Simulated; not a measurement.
# SiO2: Hf on a Si site

All numbers below come from an electronic-structure code, DFT PBE, scalar-relativistic, plane waves, PAW. Run with 420 eV cutoff, 2×2×2 k-mesh, Gaussian smearing of 0.01 eV, collinear spin in charge +1, -1 alone.

Host crystal, relaxed:

```
Si O
1.0
     4.02004    2.32097    2.63189
    -4.02004    2.32097    2.63189
     0.00000   -4.64194    2.63189
Si O
3 6
Direct
  0.71468 0.28532 0.50000
  0.50000 0.71468 0.28532
  0.28532 0.50000 0.71468
  0.30935 0.69065 0.50000
  0.50000 0.30935 0.69065
  0.69065 0.50000 0.30935
  0.00000 0.33402 0.66598
  0.66598 0.00000 0.33402
  0.33402 0.66598 0.00000
```

Supercell of 36 atoms, rows in host cell vectors: -1 0 1; -1 1 0; -2 -1 -1. Atoms relax at the host's cell, keeping the symmetry that the supercell leaves at the site. The cell is small, so energies carry finite-size errors of tenths of an eV. The host's Kohn–Sham gap is 5.57 eV. Atoms are taken from and returned to the elements' standard states. Charged cells are corrected for image charges with the computed static dielectric tensor (mean 3.6) and aligned with the host's potential at far atoms (alignment terms reach 0.77 eV; the program doubts the alignment in some charges, where it is up to 0.28 eV). No band-filling term is added, and the Fermi level counts from the host's valence band top.

Spin-orbit coupling is left out, which matters for the bands and energies of heavy elements.

Defect: Hf on a Si site at (0.715, 0.285, 0.500) of the host cell.

(1) What is the formation energy of the neutral defect?

(2) Does the neutral defect carry a moment, and how do its surroundings relax?

(3) Charges +1, 0, -1 were computed. Which is stable where in the gap?

Results:

(1) -0.87 eV.

(2) The neutral run had no spin polarisation, so a moment wasn't tested. The nearest neighbours before are 2 O at 1.62 Å, 2 O at 1.64 Å; after relaxation the atoms near the site are 2 O at 1.94 Å, 2 O at 1.95 Å; the largest move is 0.42 Å.

(3) Among the charges computed the stable one is 0 at the valence band top and stays so across the gap. In charge +1, -1 the extra carrier would gain by moving to a band edge of the host, so it isn't bound in the gap. In charge +1, -1 the cell has partly filled bands: a level of the defect may be part filled, the carrier may sit in the host's bands, or levels may cross between the k points, so transitions that involve it are doubtful. Levels between neighbouring charges: (+1/0) -0.40 eV, (0/-1) 6.19 eV.

Cost: 4 runs of about 52 core-minutes in all, on Arm Neoverse V1 (shared hosts).